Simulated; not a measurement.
A plane-wave DFT run (scalar-relativistic PAW potentials unless the input names others): input and command.

```yaml
crystal:
  lattice:
    - [0.0, 2.06503577, 1.97348246]
    - [2.06503577, 0.0, 1.97348246]
    - [2.06503577, 2.06503577, 0.0]
  atoms:
    - { symbol: Al, position: [0.5, 0.5, 0.5] }
    - { symbol: "N", position: [0.0, 0.0, 0.0] }
basis:
  ecutwfc: 420
  ecutrho_ratio: 0
kpoints:
  mp_grid: { grid: [10, 10, 10] }
hamiltonian:
  xc: pbe
scf:
  occupations: { method: gaussian, width: 0.05 }
  max_iter: 60
output:
  forces: true
  eigenvalues: true
  stress: true
```

```bash
dft run input.yaml --threads 1 --pin off --max-ram 1228MiB --backend cpu --events-out ev --progress --plain --runs-dir out
```

**Question.** Will this input run?

**Answer.** The program refuses it, because of a density cutoff too low for products of the waves, which reach up to 4 times the waves' cutoff (basis.ecutrho_ratio: not typed → 0). Without that key it is accepted.

Abridged log:
```
Error: invalid value for `basis.ecutrho_ratio`: must be in [1, 1024]; got 0
```